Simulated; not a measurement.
# CsBr: a vibration from a frozen displacement

Method: DFT LDA, scalar-relativistic, plane waves, PAW. The runs took a 420 eV cutoff, a Γ-centred 6×6×6 mesh and Gaussian smearing (0.05 eV). Spin–orbit coupling is left out, which matters for the heavy elements here. No spin polarisation. Energies are free energies at this smearing, counted from the undisturbed cell; pressure is positive in compression.

The undisturbed cell (as given, not relaxed at this level; it stands at -1.7 GPa):

```
Cs Br
1.0
     4.28600    0.00000    0.00000
     0.00000    4.28600    0.00000
     0.00000    0.00000    4.28600
Cs Br
1 1
Direct
  0.00000 0.00000 0.00000
  0.50000 0.50000 0.50000
```

Every Cs atom is moved by x along the Cartesian unit vector (0.000, 1.000, 0.000); the cell and all other atoms stay fixed. The cell's volume is 78.73 Å³; the moved atoms weigh 132.905 u together and the others 79.904 u. Some rows repeat others by symmetry and weren't run.

| x (Å) | ΔE (meV/cell) | total force on the moved atoms along the move (eV/Å) | pressure (GPa) |
| --- | --- | --- | --- |
| -0.5000 | 82.28 | 0.3460 | -0.5701 |
| -0.4375 | 62.21 | 0.2964 | -0.8262 |
| -0.3750 | 45.18 | 0.2490 | -1.0499 |
| -0.3125 | 31.05 | 0.2036 | -1.2403 |
| -0.2500 | 19.69 | 0.1601 | -1.3969 |
| -0.1875 | 11.00 | 0.1184 | -1.5191 |
| -0.1250 | 4.86 | 0.0781 | -1.6066 |
| -0.0625 | 1.21 | 0.0388 | -1.6593 |
| 0.0000 | 0.00 | 0.0000 | -1.6768 |
| 0.0625 | 1.21 | -0.0388 | -1.6593 |
| 0.1250 | 4.86 | -0.0781 | -1.6066 |
| 0.1875 | 11.00 | -0.1184 | -1.5191 |
| 0.2500 | 19.69 | -0.1601 | -1.3969 |
| 0.3125 | 31.05 | -0.2036 | -1.2403 |
| 0.3750 | 45.18 | -0.2490 | -1.0499 |
| 0.4375 | 62.21 | -0.2964 | -0.8262 |
| 0.5000 | 82.28 | -0.3460 | -0.5701 |

Question: What frequency belongs to this motion?

Answer: The force constant is k = −dF/dx = 0.621 eV/Å², from the parabola through x = -0.0625, 0 and 0.0625. In every cell the moved atoms swing against the rest, so the mass is μ = m₁m₂/(m₁ + m₂) = 49.902 u, and ν̃ = 521.5 cm⁻¹ × √(|k|/μ) = 58 cm⁻¹, at this cell's pressure of -1.7 GPa. To first order in x, and within 1 %, the force on every atom lies along the move and, within each of the two groups, in proportion to the atom's mass, so this is itself a mode at the zone centre of this cell, taken without macroscopic field (the transverse frequency in a polar insulator).

Question: How far does the harmonic law reach?

Answer: At x = -0.500 Å, kx²/2 = 77.60 meV against the computed 82.28 meV (+6.0 %): the well is still close to harmonic there.

Question: The pressure changes with x². What does that say about the frequency under compression?

Answer: With E = k(V)x²/2, k ∝ V^(−2γ) and x scaling with the cell as V^(1/3), P − P0 = −∂E/∂V = (2γ − 2/3) ΔE/V. At x = 0.1250 Å, V(P − P0) = 78.73 × 0.07016 / 160.2 eV = 34.48 meV and ΔE = 4.86 meV, so γ = 1/3 + V(P − P0)/(2ΔE) = 3.88. This is the Grüneisen parameter of the motion under uniform scaling of the cell: shrinking the cell evenly by 1 % in volume raises the frequency by about 3.88 %.

Timing: 9 of the runs behind this (LDA single point; inputs of 2 atoms) needed 1.4 to 4 s of wall time each (median 4 s), on one thread (processor not recorded). The program was a development build.
